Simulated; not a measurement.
Theory: DFT PBE, scalar-relativistic, plane waves, PAW. All cells share a 420 eV cutoff and Γ-centred k meshes spaced at most about 0.3 Å⁻¹ (about 0.25 or finer for metals, 2π included). No spin polarisation in the final relaxations.

These are static total energies at zero pressure.

Two relaxed structures of ZrS3:

A.

```cif
data_structure
_symmetry_space_group_name_H-M 'Cm'
_symmetry_Int_Tables_number 8
_cell_length_a 5.9674
_cell_length_b 4.6325
_cell_length_c 7.3727
_cell_angle_alpha 90.000
_cell_angle_beta 96.862
_cell_angle_gamma 90.000
_cell_volume 202.35
loop_
_atom_site_label
_atom_site_type_symbol
_atom_site_symmetry_multiplicity
_atom_site_Wyckoff_symbol
_atom_site_fract_x
_atom_site_fract_y
_atom_site_fract_z
_atom_site_occupancy
Zr1 Zr 2 a 0.68310 0.00000 0.92879 1
S1 S 4 b 0.39739 0.24298 0.67994 1
S2 S 2 a 0.11662 0.00000 0.08655 1
```

B.

```cif
data_structure
_symmetry_space_group_name_H-M 'P4/mmm'
_symmetry_Int_Tables_number 123
_cell_length_a 3.6872
_cell_length_b 3.6872
_cell_length_c 6.8543
_cell_angle_alpha 90.000
_cell_angle_beta 90.000
_cell_angle_gamma 90.000
_cell_volume 93.19
loop_
_atom_site_label
_atom_site_type_symbol
_atom_site_symmetry_multiplicity
_atom_site_Wyckoff_symbol
_atom_site_fract_x
_atom_site_fract_y
_atom_site_fract_z
_atom_site_occupancy
Zr1 Zr 1 a 0.00000 0.00000 0.00000 1
S1 S 2 g 0.00000 0.00000 0.35717 1
S2 S 1 c 0.50000 0.50000 0.00000 1
```

Question: Which form is favoured at zero pressure, and by what margin per atom?

Answer: A is lower, by 0.34 eV/atom. A has space group Cm (No. 8), 25.3 Å³/atom and no gap on its mesh; B has space group P4/mmm (No. 123), 23.3 Å³/atom and no gap. Counting S atoms around Zr (those within 1.25 times the shortest such distance or 1.15 times the sum of covalent radii, 1.27 where that leaves under three), A has Zr 7 and B has Zr 6. A holds S–S chains (shortest 2.25 Å); B holds S–S pairs (shortest 1.96 Å). Both come from invented guesses. A third cell relaxed alike, in P2_1/m (a Materials Project cell), lies 0.31 eV/atom below the lower of the two.

No dispersion correction is applied, so the spacing and binding between layers, chains or molecules are poorly described (Cm), and this can change margins and order among such cells. Cells relaxed within their symmetry can be saddle points.

Run times: 3 of the runs behind this (PBE cell relaxation; inputs of 4 to 8 atoms) needed 51 s to 12 min of wall time each, on one thread of Arm Neoverse V2. Launch command: `dft run input.yaml --threads 1 --pin off --max-ram 2560MiB --backend cpu --events-out ev --progress --plain --runs-dir out`. The hosts were shared, so the times are rough. The program was a development build.
